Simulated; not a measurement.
# Settings compared: TaAgO₃

input.yaml:

```yaml
crystal:
  lattice:
    - [5.584103, 0.0, 0.0]
    - [-2.792052, 4.83598, 0.0]
    - [0.0, -3.223984, 4.618287]
  atoms:
    - { symbol: Ta, position: [0.0, 0.0, 0.0] }
    - { symbol: Ta, position: [0.5, 1.0, 0.5] }
    - { symbol: O, position: [0.8108, 0.5117, 0.753] }
    - { symbol: O, position: [0.2413, 0.0521, 0.753] }
    - { symbol: O, position: [0.7009, 0.9422, 0.753] }
    - { symbol: O, position: [0.7413, 0.9422, 0.253] }
    - { symbol: O, position: [0.2009, 0.5117, 0.253] }
    - { symbol: O, position: [0.3108, 0.0521, 0.253] }
    - { symbol: Ag, position: [0.2492, 0.4984, 0.7476] }
    - { symbol: Ag, position: [0.7492, 0.4984, 0.2476] }
  symmetry: { tolerance: 0.0003 }
kpoints:
  mp_grid: { grid: [5, 5, 5], shift: [0, 0, 0] }
magnetization:
  spin_polarized: false
scf:
  occupations: { method: fermi_dirac }
hamiltonian:
  pseudopotentials: { kind: paw }
  xc: pbe
basis:
  ecutwfc: 420
output:
  forces: true
  stress: true
  eigenvalues: true
  write_density: true
  write_potential: true
  elf: true
  volumetric_format: npy
```

Run with:

```bash
dft run input.yaml --threads 1 --pin off --max-ram 2560MiB --backend cpu --events-out ev --progress --plain --runs-dir out
```

Origin of the cell: a database entry, scaled a little.

The smearing width isn't typed, so it takes its default of 0.1 eV.

Output of this run (shortened):

```
SCF iter   1: F=—  HF=-38455.111518 eV  Δρ=1.29e-3  dr2=6.62e-4  defer=1
SCF iter   2: F=—  HF=-38455.113524 eV  Δρ=6.75e-4  dr2=1.68e-4  defer=1
SCF iter   3: F=—  HF=-38455.113962 eV  Δρ=2.59e-4  dr2=4.16e-5  defer=1
SCF iter   4: F=—  HF=-38455.114005 eV  Δρ=4.39e-5  dr2=1.65e-6  defer=1
SCF iter   5: F=—  HF=-38455.114006 eV  Δρ=1.54e-5  dr2=2.35e-7  defer=1
SCF iter   6: F=-38455.114006 eV  HF=-38455.114006 eV  Δρ=4.19e-6  dr2=1.72e-8
SCF 1 converged in 6 iterations: F = -38455.114006 eV  dr2 = 1.72e-8
SCF converged after 6 iterations
Free energy (F): -38455.114006 eV
Harris-Foulkes:  -38455.114006 eV  (|F-HF|=4.47e-9)
Internal energy: -38455.113972 eV  (E = F + TS)
E sigma→0 (E₀):  -38455.113989 eV
Entropy (-TS):   -0.000034 eV (-0.003 meV/atom)
Fermi energy:    12.165304 eV
--- Per-component energies (eV) ---
  E_band       = -911.604781
  E_kinetic    = 2829.998510
  E_local      = -8278.413465  (includes V_loc(G=0)·N_el)
  E_nonlocal   = 484.793725
  E_hartree    = 3380.037393
  E_xc         = -1242.471803
  E_vxc        = -1433.357961  (∫ρ·V_xc dr)
  E_paw        = -25553.277455  (= ΣΔE_a)
  E_vpaw       = -1274.710111  (= ΣTr[D̂ρ^β])
  E_aug_tail   = 0.015416  (compensation charges beyond the density's cutoff)
  E_ewald      = -10075.796292
  E_smearing   = -0.000034  (= −TS)
  Σ components = -38455.114006   (vs F -38455.114006, Δ=0.00e0)
--- Forces (eV/Å), atoms counted from 1 ---
  atom   1  Ta    -0.000000     0.000000     0.107060
  atom   2  Ta    -0.000000     0.000000     0.107060
  atom   3  O      0.050688    -0.646542    -0.030396
[… 2 lines left out …]
  atom   6  O      0.585266     0.279375    -0.030397
  atom   7  O     -0.050688    -0.646542    -0.030396
  atom   8  O     -0.534578     0.367168    -0.030397
  atom   9  Ag     0.000000    -0.000000    -0.015873
  atom  10  Ag     0.000000    -0.000000    -0.015873
  max |Σ_I F_I| component: 3.92e-6 eV/Å
--- Stress (GPa, compression-positive) ---
        0.415683      -0.000000      -0.000000
       -0.000000       0.415683       0.000000
       -0.000000       0.000000       0.855380
  P = ⅓ Tr σ = 0.5622 GPa (5.622 kbar)
```

The same input was run again with these changes:

1. `hamiltonian.hubbard` default → { sites: [{ species: Ta, l: d, u_eff: 4.0 }], double_counting: fll }
2. `hamiltonian.pseudopotentials` { kind: paw } → { kind: paw, source: jth }; `kpoints.mp_grid.shift` [0, 0, 0] → [0.5, 0.5, 0.5]
3. `kpoints.mp_grid.grid` [5, 5, 5] → [2, 2, 2]; `scf.initial_density.chi_scale` default → 0.3; `hamiltonian.xc` pbe → r2scan
4. `magnetization` { spin_polarized: false } → { spin_polarized: true } (starts: small); `hamiltonian.pseudopotentials` { kind: paw } → { kind: nc }; typed moments: Ta1 0.2, Ta2 0.2, O3 0.2, O4 0.2, O5 0.2, O6 0.2, O7 0.2, O8 0.2, Ag9 0.2, Ag10 0.2

| run | end | SCF iterations | P (GPa) | max force component (eV/Å) | moment (μB) | ΔE(σ→0) (meV/atom) |
| --- | --- | --- | --- | --- | --- | --- |
| base | converged | 6 | 0.56 | 0.647 | – | 0 |
| 1 | converged | 8 | 1.93 | 0.708 | – | – |
| 2 | converged | 10 | 0.67 | 0.679 | – | – |
| 3 | converged | 10 | -4.78 | 0.568 | – | – |
| 4 | converged | 17 | -12.54 | 1.668 | 0.00 | – |

Energies are compared only where functional, datasets, charge and starting cell are the same.

Not properties of the system: run 3 (too coarse or loose: `kpoints.mp_grid.grid` = [2, 2, 2]).

Caveats of the base run: no spin-orbit coupling, though heavy elements are present.

Run 2: the cutoff lies below the datasets' advice; the k mesh keeps only part of the crystal's symmetry.
Run 3: the cutoff lies below the datasets' advice.
Run 4: a starting moment was lost; no moments, though an odd count or open d shells may carry them; the cutoff lies below the datasets' advice; the k mesh is coarse if the cell is a metal.

Time of the base run: 7.5 s of wall time on 1 CPU thread(s) of a shared host, from the program's own first density.
